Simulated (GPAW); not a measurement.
Te:

```
Te
1.0
     4.45400    0.00000    0.00000
    -2.22700    3.85728    0.00000
     0.00000    0.00000    5.92400
Te
3
Direct
  0.73100 0.73100 0.00000
  0.00000 0.26900 0.66667
  0.26900 0.00000 0.33333
```

| Quantity | Value |
| --- | --- |
| Program | GPAW 26.7.0 |
| Task | relaxation of cell and atoms |
| Functional | RPBE |
| Dispersion | D4 |
| Potentials or basis | the program's PAW data sets (release 1.2.1) made for this functional |
| Cutoff | 600 eV |
| Basis | pw |
| k mesh | 7 × 7 × 5 |
| Occupations | fermi-dirac, width 0.05 eV |
| Spin | no spin polarisation |

At the start: pressure -2.2 GPa; volume 33.93 Å³/atom.

Question: How do energy, volume and symmetry change on relaxing?

Answer: Over 12 steps the energy falls by 39.5 meV/atom and the volume is 30.49 Å³/atom (-10.1 %); space group P3_121 (No. 152, to 0.05 Å).

Step by step:
```
step  energy change (eV)  largest force (eV/Å)  pressure (GPa)  volume (Å³)
   1              0.0000                0.1600           -2.18       101.78
   2             -0.0100                0.1799           -1.96       101.11
   3             -0.0664                0.3607            1.23        93.35
   4             -0.0736                0.3093            0.78        93.88
   5             -0.1000                0.0980           -0.23        94.06
   6             -0.1109                0.0091           -0.24        92.82
   7             -0.1129                0.0456           -0.04        91.95
   8             -0.1133                0.0511           -0.01        91.78
   9             -0.1151                0.0603            0.06        91.35
  10             -0.1169                0.0525            0.06        91.16
  11             -0.1182                0.0243            0.03        91.27
  12             -0.1186                0.0026            0.01        91.48
```

Final structure:
```
Te
1.0
     4.19697    0.00001    0.00001
    -2.09847    3.63469   -0.00001
     0.00002   -0.00001    5.99715
Te
3
Direct
  0.70690 0.70690 0.00000
  0.00000 0.29310 0.66667
  0.29310 0.00000 0.33333
```

Caveat: the real-space grid changes only in steps as the cell moves; the volume moved by -10 % from the deposited cell, more than functionals usually miss.

The RPBE+D4 cell relaxation behind this (3 atoms in its input) took 11 min of wall time on one thread of Arm Neoverse V2. The host was shared, so the time is rough.
